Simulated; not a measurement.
**Polymorphs of BiTe**

These are results of DFT r2SCAN, scalar-relativistic, plane waves, PAW, not measurements. All cells share a 500 eV cutoff and Γ-centred k meshes spaced at most 0.3 Å⁻¹ (0.19 for metals, 2π included).

All energies are static (0 K, no zero-point motion). Larger cells and other orderings weren't all tried, so the list isn't exhaustive. The k mesh leaves about 4 meV/atom of noise in metals. Weakly bound directions are ill-defined at this level, which has no dispersion term (BiTe P-3m1). Spin–orbit coupling is left out. No run is spin-polarised.

```csv
#,started from,space group,atoms,V (Å³/atom),ΔE (meV/atom),gap on mesh (eV)
1,database cell,P-3m1 (No. 164),12,36.3,0,0.00
2,database cell,R-3m (No. 166),2,33.2,167,0.00
3,database cell,Fm-3m (No. 225),2,33.8,171,0.00
4,"nickel arsenide type, changed",P6_3/mmc (No. 194),4,33.3,227,0.00
5,"hexagonal BN type, changed",P6_3/mmc (No. 194),4,41.4,366,0.00
6,zinc blende type,F-43m (No. 216),2,46.4,467,0.00
```

The lowest structure: Space group P-3m1 (No. 164), trigonal, a = 4.444 Å, c = 25.464 Å. Bi on Wyckoff site c (2 atoms of the primitive cell) is coordinated by 3 Te at 3.07 Å and 3 Te at 3.28 Å; around Bi on Wyckoff site d (2 atoms of the primitive cell) lie 3 Te at 3.08 Å and 3 Te at 3.27 Å; Bi on Wyckoff site d (2 atoms of the primitive cell) is coordinated by 3 Bi at 3.05 Å; around Te on Wyckoff site d (2 atoms of the primitive cell) lie 3 Bi at 3.07 Å; around Te on Wyckoff site d (2 atoms of the primitive cell) lie 6 Bi at 3.27–3.28 Å. Its energy against the elements is -0.22 eV/atom. Energies over the elements count from the lowest elemental structures computed at the same level, with no empirical corrections.

```
Bi Te
1.0
     4.44354    0.00000    0.00000
    -2.22177    3.84822    0.00000
     0.00000    0.00000   25.46413
Bi Te
6 6
Direct
  0.00000 0.00000 0.13034
  0.00000 0.00000 0.86966
  0.33333 0.66667 0.29007
  0.66667 0.33333 0.70993
  0.66667 0.33333 0.46759
  0.33333 0.66667 0.53241
  0.33333 0.66667 0.06408
  0.66667 0.33333 0.93592
  0.66667 0.33333 0.21062
  0.33333 0.66667 0.78938
  0.00000 0.00000 0.35713
  0.00000 0.00000 0.64287
```

The second: Space group R-3m (No. 166), trigonal, a = 4.822 Å, c = 9.891 Å. Bi has 6 Te at 3.24 Å; around Te lie 6 Bi at 3.24 Å.

Time and hardware: 12 of the runs behind this (inputs of 2 to 12 atoms) needed 20 s to 9.3 min of wall time each (median 84 s), on 1 to 2 threads of Arm Neoverse V2 or Intel Xeon 6975P-C (Granite Rapids), where recorded. Launch command of the longest: `dft run input.yaml --threads 1 --pin off --max-ram 3072MiB --backend cpu --events-out ev --progress --plain --runs-dir out`. Some hosts were shared, and the program was a development build.
